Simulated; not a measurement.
Input and command of a plane-wave DFT calculation:

```yaml
crystal:
  lattice:
    - [1.7359040624, 1.0022246777, 6.73926787]
    - [-1.7359040624, 1.0022246777, 6.73926787]
    - [0.0, -2.0044493555, 6.73926787]
  atoms:
    - { symbol: Ta, position: [6.207e-05, 6.207e-05, 6.207e-05] }
    - { symbol: Se, position: [0.25110899, 0.25110899, 0.25110899] }
    - { symbol: Se, position: [0.41582894, 0.41582894, 0.41582894] }
basis:
  ecutwfc: 420
kpoints:
  mp_grid: { grid: [6, 6, 6] }
hamiltonian:
  xc: pbe
scf:
  occupations: { method: gaussian, width: 0.1 }
  lower_state_search: "off"
output:
  forces: true
  stress: true
  eigenvalues: true
```

```bash
dft run input.yaml --threads 1 --pin off --max-ram 2560MiB --backend cpu --events-out ev --progress --plain --runs-dir out
```

Processor: Arm Neoverse V2, 1 thread, on a host shared with other jobs.

Task: Estimate time, memory and problem size.

Result: About 4 s on 1 thread of Arm Neoverse V2 (shared host), peak memory 0.32 GiB. It solves 27 bands at 32 k points (the mesh reduced by the symmetry that the task leaves, which can be less than the crystal's) with about 1373 plane waves, in 7 SCF iterations.
